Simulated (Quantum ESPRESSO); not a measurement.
# Cu (Fm-3m) in Quantum ESPRESSO: notebook, part 4 of 4

Quantum ESPRESSO 7.5. Earlier steps stand in the parts before.

## Step 5: Hubbard U by linear response, LDA+U

pw.in

```
&CONTROL
  calculation = 'scf'
  prefix = 'pwscf'
  outdir = './tmp'
  pseudo_dir = './pseudo'
  tprnfor = .true.
  tstress = .true.
  disk_io = 'low'
/
&SYSTEM
  ibrav = 0
  nat = 1
  ntyp = 1
  ecutwfc = 56
  ecutrho = 448
  nbnd = 19
  occupations = 'smearing'
  smearing = 'mv'
  degauss = 0.01469973
/
&ELECTRONS
  conv_thr = 2d-10
  electron_maxstep = 120
  mixing_beta = 0.3
/
ATOMIC_SPECIES
Cu    63.5460 cu_lda_v1.2.uspp.F.UPF
CELL_PARAMETERS angstrom
   0.0000000000    1.8075000000    1.8075000000
   1.8075000000    0.0000000000    1.8075000000
   1.8075000000    1.8075000000    0.0000000000
ATOMIC_POSITIONS crystal
Cu     0.0000000000    0.0000000000    0.0000000000
K_POINTS automatic
10 10 10 0 0 0
HUBBARD {ortho-atomic}
U Cu-3d 1.0
```

scf2.in

```
&CONTROL
  calculation = 'scf'
  prefix = 'pwscf'
  outdir = './tmp'
  pseudo_dir = './pseudo'
  tprnfor = .true.
  tstress = .true.
  disk_io = 'low'
/
&SYSTEM
  ibrav = 0
  nat = 1
  ntyp = 1
  ecutwfc = 56
  ecutrho = 448
  nbnd = 19
  occupations = 'smearing'
  smearing = 'mv'
  degauss = 0.01469973
/
&ELECTRONS
  conv_thr = 1d-13
  electron_maxstep = 120
  mixing_beta = 0.3
  startingpot = 'file'
  startingwfc = 'file'
/
ATOMIC_SPECIES
Cu    63.5460 cu_lda_v1.2.uspp.F.UPF
CELL_PARAMETERS angstrom
   0.0000000000    1.8075000000    1.8075000000
   1.8075000000    0.0000000000    1.8075000000
   1.8075000000    1.8075000000    0.0000000000
ATOMIC_POSITIONS crystal
Cu     0.0000000000    0.0000000000    0.0000000000
K_POINTS automatic
10 10 10 0 0 0
HUBBARD {ortho-atomic}
U Cu-3d 1.0
```

hp.in

```
&INPUTHP
  prefix = 'pwscf'
  outdir = './tmp'
  nq1 = 2
  nq2 = 2
  nq3 = 2
  conv_thr_chi = 1d-06
  niter_max = 80
  iverbosity = 1
  alpha_mix(1) = 0.15
/
```

Potentials or basis: GBRV 1.5 LDA.

On the command line:

```bash
$ OMP_NUM_THREADS=1 pw.x -in pw.in > pw.out
$ OMP_NUM_THREADS=1 pw.x -in scf2.in > scf2.out
$ OMP_NUM_THREADS=1 hp.x -in hp.in > hp.out
```

pw.out:

```text
This program is part of the open-source Quantum ESPRESSO suite
     for quantum simulation of materials; please cite
[... 9 lines left out ...]
     --------------------
     sticks:   dense  smooth     PW     G-vecs:    dense   smooth      PW
     Sum         721     361    121                12675     4573     893

     Using Slab Decomposition

     bravais-lattice index     =            0
     lattice parameter (alat)  =       4.8305  a.u.
     unit-cell volume          =      79.7006 (a.u.)^3
     number of atoms/cell      =            1
     number of atomic types    =            1
     number of electrons       =        19.00
     number of Kohn-Sham states=           19
     kinetic-energy cutoff     =      56.0000  Ry
     charge density cutoff     =     448.0000  Ry
     scf convergence threshold =      2.0E-10
     mixing beta               =       0.3000
     number of iterations used =            8  plain     mixing
     Exchange-correlation= SLA  PZ   NOGX NOGC
                           (   1   1   0   0   0   0   0)
     Hubbard projectors: ortho-atomic
     Hubbard parameters of DFT+U (Dudarev formulation) in eV:
     U(Cu-3d) =  1.0000

     Internal variables: lda_plus_u =T, lda_plus_u_kind = 0

     Internal variables: orbital_resolved =F, hub_pot_fix =F, apply_U = F

     celldm(1)=   4.830501  celldm(2)=   0.000000  celldm(3)=   0.000000
     celldm(4)=   0.000000  celldm(5)=   0.000000  celldm(6)=   0.000000

     crystal axes: (cart. coord. in units of alat)
               a(1) = (   0.000000   0.707107   0.707107 )
               a(2) = (   0.707107   0.000000   0.707107 )
               a(3) = (   0.707107   0.707107   0.000000 )
[... 238 lines left out ...]
       0.880  0.451  0.150  0.000 -0.000
     occupation matrix ns (before diag.):
       0.951 -0.000  0.000  0.000  0.000
      -0.000  0.932 -0.000  0.000  0.000
       0.000 -0.000  0.932  0.000  0.000
       0.000  0.000  0.000  0.951 -0.000
       0.000  0.000  0.000 -0.000  0.932

     Number of occupied Hubbard levels =    9.3962

          k = 0.0000 0.0000 0.0000 (   537 PWs)   bands (ev):

   -95.8455 -53.6281 -53.6281 -53.6281   6.2128  12.3442  12.3442  12.3442
    13.1756  13.1756  38.3157  40.7568  40.7568  40.7568  43.3841  43.3841
    43.3841  47.2706  51.8270

          k = 0.0707 0.0707-0.0707 (   555 PWs)   bands (ev):
[... 175 lines left out ...]
   -95.8259 -53.7349 -53.6712 -53.6712  10.4628  10.9179  13.7461  13.9326
    13.9326  17.0715  22.7573  28.5893  28.5893  33.4203  35.8819  57.7268
    61.9528  63.8404  63.8413

          k = 0.2828 0.1414 0.0000 (   563 PWs)   bands (ev):

   -95.8374 -53.6776 -53.6478 -53.6384   8.4852  11.8568  12.4982  12.8092
    12.9692  13.5216  31.0582  31.6199  37.7501  39.1984  41.3331  46.0827
    47.4356  51.8227  53.1681

          k = 0.3536 0.2121-0.0707 (   564 PWs)   bands (ev):
[... 85 lines left out ...]
   -95.8258 -53.7129 -53.6932 -53.6717  11.1286  11.5136  12.2678  13.2159
    13.9335  20.4504  23.2729  23.5677  24.9383  41.0766  43.4152  46.9036
    51.3352  61.6608  63.6985

     the Fermi energy is    15.4441 ev

!    total energy              =    -403.52561088 Ry
     estimated scf accuracy    <          5.4E-12 Ry
     smearing contrib. (-TS)   =      -0.00001287 Ry
     internal energy E=F+TS    =    -403.52559801 Ry

     The total energy is F=E-TS. E is the sum of the following terms:
     one-electron contribution =    -268.54250310 Ry
     hartree contribution      =     145.53815194 Ry
     xc contribution           =     -38.25718852 Ry
     ewald contribution        =    -242.28487785 Ry
     Hubbard energy            =       0.02081953 Ry

     convergence has been achieved in  13 iterations

     Forces acting on atoms (cartesian axes, Ry/au):

     atom    1 type  1   force =     0.00000000    0.00000000    0.00000000

     Total force =     0.000000     Total SCF correction =     0.000000

     Computing stress (Cartesian axis) and pressure

          total   stress  (Ry/bohr**3)                   (kbar)     P=     -111.90
  -0.00076068  -0.00000000  -0.00000000         -111.90       -0.00       -0.00
  -0.00000000  -0.00076068   0.00000000           -0.00     -111.90        0.00
  -0.00000000   0.00000000  -0.00076068           -0.00        0.00     -111.90

=------------------------------------------------------------------------------=
   JOB DONE.
=------------------------------------------------------------------------------=
```

scf2.out:

```text
This program is part of the open-source Quantum ESPRESSO suite
     for quantum simulation of materials; please cite
[... 9 lines left out ...]
     --------------------
     sticks:   dense  smooth     PW     G-vecs:    dense   smooth      PW
     Sum         721     361    121                12675     4573     893
[... 521 lines left out ...]
  -0.00075978  -0.00000000   0.00000000         -111.77       -0.00        0.00
  -0.00000000  -0.00075978  -0.00000000           -0.00     -111.77       -0.00
  -0.00000000  -0.00000000  -0.00075978           -0.00       -0.00     -111.77

=------------------------------------------------------------------------------=
   JOB DONE.
=------------------------------------------------------------------------------=
```

Wall time 2.7 min (1 thread of Intel Xeon Platinum 8488C (Sapphire Rapids), shared host); peak memory 0.09 GiB.

Results:

| Item | Value |
| --- | --- |
| Free energy | -5490.2456 eV |
| Pressure | -11.2 GPa |
| Band gap on the k mesh | none (metal or under the smearing width) |
| Hubbard U from linear response | 12.36 eV |

Eigenvalues of the final occupation matrices:
```tsv
site	spin	trace	eigenvalues
Cu 1 3d	each	4.70	0.93 0.93 0.93 0.95 0.95
```

Hubbard U from linear response:
```
site  manifold  U (eV)
   1     Cu-3d   12.36
```
On the first site the bare response is -0.188 and the screened one -0.056 eV⁻¹.

Caveat: the k mesh is coarse; the computed U isn't converged in cell size; U without spin polarisation on a metal has little footing; the U is typed as a test and isn't derived for this compound.

## Step 6: The runs side by side

```csv
task,level,potentials or basis,U,cell,k mesh,smearing,mixing beta,q mesh,k mesh for the Wannier functions,projections,form of the LDA correlation,gap on the mesh (eV),pressure (GPa)
phonon dispersion,PBEsol,GBRV 1.5 PBEsol,-,relaxed,12 × 12 × 12,cold 0.136 eV,0.5,2 × 2 × 2,-,-,-,none,-0.2
Wannier functions,PBEsol,GBRV 1.5 PBEsol,-,as given,10 × 10 × 10,fermi-dirac 0.05 eV,0.5,-,8 × 8 × 8,Cu spd,-,none,-6.4
phonons and electron-phonon coupling,LDA,GBRV 1.5 LDA,-,relaxed,12 × 12 × 12,methfessel-paxton 0.272 eV,0.5,4 × 4 × 4,-,-,PZ81,none,-0.4
Hubbard U by linear response,LDA+U,GBRV 1.5 LDA,Cu d U = 1 eV,as given,10 × 10 × 10,cold 0.2 eV,0.3,2 × 2 × 2,-,-,PZ81,none,-11.2
```

Alike in all rows: no spin polarisation; cutoff (eV) 762.

Caveats: the mesh is thin for the phonons of a metal (some runs); λ from interpolated matrix elements is rough: modes that symmetry makes equal can differ by tens of percent (some runs); the computed U isn't converged in cell size (some runs); U without spin polarisation on a metal has little footing (some runs); the U is typed as a test and isn't derived for this compound (some runs).

Absolute energies hang on the potentials; compare differences alone.
